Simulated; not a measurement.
**Te₂Mo: field gradients at two levels of theory**

Cell: a structure deposited in the COD whose atoms were relaxed with PBE, the cell held.

Space group P2_1/m (No. 11); a = 6.3300, b = 3.4690, c = 13.8600 Å, β = 93.92°.

```
site  Wyckoff  site symmetry       x       y       z
 Te1       2e              m  0.5571  0.7500  0.3504
 Te3       2e              m  0.5877  0.2500  0.1042
 Te5       2e              m  0.0968  0.7500  0.1500
 Te7       2e              m  0.0548  0.2500  0.3955
 Mo9       2e              m  0.3207  0.7500  0.5067
Mo11       2e              m  0.1814  0.2500  0.0077
```

One atom of each set is listed.

First run. Level of theory: DFT, PBE, plane waves and PAW, scalar-relativistic, 420 eV cutoff, Γ-centred 7×13×4 k-points, Fermi–Dirac smearing 0.05 eV.

| site | V_zz (10²¹ V/m²) | η |
| --- | --- | --- |
| Te1 | -15.36 | 0.75 |
| Te3 | 21.5 | 0.58 |
| Te5 | -15.91 | 0.65 |
| Te7 | 21.0 | 0.56 |
| Mo9 | -7.12 | 0.78 |
| Mo11 | -7.28 | 0.78 |

Second run. The same atoms and settings, except that spin–orbit coupling is included (fully relativistic PAW files).

Question: What does the second run give?

Answer: 

```
site    V_zz     η  change of V_zz
 Te1  -15.00  0.75           +0.36
 Te3    20.5  0.66           -0.93
 Te5  -15.54  0.65           +0.37
 Te7    20.1  0.65           -0.97
 Mo9   -6.96  0.79           +0.16
Mo11   -7.11  0.78           +0.17
```

The largest change of V_zz is on Te7, from 21.0 to 20.1. In per cent, |V_zz| changes by -5 to -2 on Te, -2 on Mo (all sites that start above 2).

With no gap above 0.1 eV, as in a metal, the gradients can converge slowly in k.

Of two timed runs behind this (inputs of 12 atoms), the shorter needed 1.7 min of wall time and the longer 9.6 min, on 4 threads of Intel Xeon Platinum 8375C (Ice Lake). Launch command: `dft run input.yaml --threads 4 --pin off --max-ram 8192MiB --backend cpu --events-out ev --progress --plain --runs-dir out`. The hosts were shared, and the program was a development build.
